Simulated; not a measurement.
**ThSb: from pressures at one cell to lattice constants**

```
CELL_PARAMETERS angstrom
0.00000 3.15900 3.15900
3.15900 0.00000 3.15900
3.15900 3.15900 0.00000
ATOMIC_POSITIONS crystal
Th 0.00000 0.00000 0.00000
Sb 0.50000 0.50000 0.50000
```

The conventional cell has a = 6.318 Å, b = 6.318 Å, c = 6.318 Å, α = 90.00°, β = 90.00°, γ = 90.00°. Around Th (atom 1) lie 6 Sb at 3.16 Å. Around Sb (atom 2) lie 6 Th at 3.16 Å.

The cell is COD entry 9008745, as deposited and not checked against the literature; nothing was relaxed.

Spin–orbit coupling is left out, though it moves levels of the heavy atoms by tenths of an eV or more.

All-electron LAPW, scalar-relativistic.

Numerical set-up: a Γ-centred 10×10×10 k mesh, Fermi–Dirac smearing of 0.05 eV, basis error target 0.5 meV/atom, no spin polarisation.

With PBE, a Birch–Murnaghan fit over five volumes gives V0 = 32.33 Å³/atom, B0 = 79.3 GPa and B0′ = 4.37. At the listed cell (31.52 Å³/atom) the functionals give these pressures:

| functional | P (GPa) |
| --- | --- |
| PBE | 2.12 |
| LDA | -2.40 |
| PBEsol | -0.90 |
| r²SCAN | 2.44 |

**Question.** Taking the stiffness at this cell, B = B0 + B0′P = 88.5 GPa, to hold for all functionals, estimate each one's zero-pressure volume for this shape.

**Answer.** Murnaghan's form from the cell, V0 = V (1 − B0′P/B)^(−1/B0′), gives LDA 30.73, PBEsol 31.21, r²SCAN 32.47 Å³/atom, against 32.33 for PBE; in length, LDA -1.7 %, PBEsol -1.2 %, r²SCAN +0.1 % from PBE. Each functional's own stiffness differs, by 20 to 30 % at times, and the shifts of volume are uncertain by as much.

Timing: 8 timed runs behind this (inputs of 2 atoms) took 15 to 34 s of wall time each (median 16 s), on one thread (processor not recorded). The program was a development build.
